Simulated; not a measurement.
The system is Cr.

```
Cr
1.0
     1.14705   -2.46703    0.00000
     1.14705    2.46703    0.00000
     0.00000    0.00000    4.06431
Cr
2
Direct
  0.87053 0.12947 0.75000
  0.12947 0.87053 0.25000
```

This isn't the form of Cr at room conditions, which is bcc.

Base run:

| Property | Result |
| --- | --- |
| Program | unnamed code |
| Functional | PBE |
| Potentials or basis | built-in PAW |
| Cutoff | 420 eV (not typed: the program's choice for these potentials) |
| k mesh | 11 × 11 × 6 |
| Occupations | fermi-dirac, width 0.05 eV |
| Spin | collinear spin, ferromagnetic start |
| Starting moments | [2.25, 2.25] μB |
| Fixed moment | 4.5 μB |

Its results: pressure 38.8 GPa; site moments Cr +1.89 μB; largest force 0.464 eV/Å.

**Question.** After a change of settings the same cell gave: pressure 10.9 GPa; site moments Cr +0.64 μB; largest force 0.265 eV/Å. Which change was it?
A. fixed moment from 4.5 μB to 6 μB; moments at the start from [2.25, 2.25] to [3.0, 3.0]
B. fixed moment from 4.5 μB to 1.5 μB; moments at the start from [2.25, 2.25] to [0.75, 0.75]
C. fixed moment from 4.5 μB to 12 μB; moments at the start from [2.25, 2.25] to [6.0, 6.0]
D. fixed moment from 4.5 μB to 9 μB; moments at the start from [2.25, 2.25] to [4.5, 4.5]

**Answer.** B.

Caveats: the total moment is fixed, so each spin has its own Fermi level; the thresholds are loose for stress; the pressure on the cell as given is tens of GPa (some runs).

Timing: 7 timed runs behind this (PBE single point; inputs of 2 atoms) took 4.9 to 7 s of wall time each (median 5.8 s), on 2 threads of Arm Neoverse V1. Launch command: `dft run input.yaml --threads 2 --pin off --max-ram 5632MiB --backend cpu --events-out ev --progress --plain --runs-dir out`. The hosts were shared, and the program was a development build.
